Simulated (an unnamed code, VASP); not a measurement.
TiSi: VASP beside the unnamed code

The input INCAR:

```
PREC = Accurate
ENCUT = 520
EDIFF = 1E-7
ISMEAR = -1
SIGMA = 0.05
LREAL = False
LASPH = True
NELM = 60
ALGO = Normal
ISIF = 2
LWAVE = False
LCHARG = False
GGA = PS
NBANDS = 15
```

File KPOINTS:

```
Automatic mesh
0
Gamma
  7 10 10
```

File POSCAR:

```
TiSi
1.0
    3.7213976681      0.0000000000      0.0000000000
    0.0000000000      1.7698152839      2.0958058675
    0.0000000000     -1.7698152839      2.0958058675
Ti Si
1 1
Direct
    0.0000000000      0.0448360000      0.0448360000
    0.5000000000      0.5566640000      0.5566640000
```

Contents of input.yaml:

```yaml
crystal:
  lattice:
    - [3.7213976681, 0.0, 0.0]
    - [0.0, 1.7698152839, 2.0958058675]
    - [0.0, -1.7698152839, 2.0958058675]
  atoms:
    - { symbol: Ti, position: [0.0, 0.044836, 0.044836] }
    - { symbol: Si, position: [0.5, 0.556664, 0.556664] }
hamiltonian:
  xc: pbesol
  pseudopotentials: { kind: paw }
kpoints:
  mp_grid: { grid: [7, 10, 10] }
scf:
  occupations: { method: fermi_dirac, width: 0.05 }
output:
  forces: true
  stress: true
  eigenvalues: true
```

Change from the starting cell: volume scaled by 0.94.

Alike in both runs: task single point; functional PBEsol; k mesh 7 × 10 × 10; occupations fermi-dirac, width 0.05 eV; no spin polarisation.

```csv
,VASP,unnamed code
version,VASP 6.6.1,unnamed code
potentials or method,"VASP PAW PBE potentials, release 64 (Ti_sv, Si)",unnamed-code PAW
plane-wave cutoff (eV),520,420
valence electrons in the cell,16,16
```

|  | VASP | unnamed code | unnamed code less VASP |
| --- | --- | --- | --- |
| gap on the k mesh at the Fermi level (eV) | none | none | - |
| pressure (GPa) | 4.6 | 4.6 | -0.04 |
| largest component of the traceless stress (GPa) | 2.76 | 2.67 | -0.087 |
| rms of the force components (eV/Å) | 0.035 | 0.035 | -0.0001 |

Atom by atom the forces differ by 0.000 eV/Å (rms over components). A gap of «none» marks a metal or a gap that the smearing closes. With one functional, cell and mesh, what is left measures potentials, basis and numerics.

Caveats: the PAW data sets were made with another functional, which shifts forces and pressure a little (VASP); the PAW data sets come from PBE, with cores solved anew for the run's functional, which leaves a small shift of forces and pressure (unnamed code).

Time and hardware:

|  | VASP | unnamed code |
| --- | --- | --- |
| wall time | not given | 3.1 s |
| run on | 1 core | 1 thread |
| processor | Intel Xeon Platinum 8488C (Sapphire Rapids) | Intel Xeon at 2.3 GHz |
| launch command | `mpirun -np 1 vasp_std > vasp.out` | `dft run input.yaml --threads 1 --pin off --max-ram 3584MiB --backend cpu --events-out ev --progress --plain --runs-dir out` |

Each run was timed once on a host shared with other jobs, which can slow it. A run may also have computed things that aren't shown. The unnamed code was a development build.
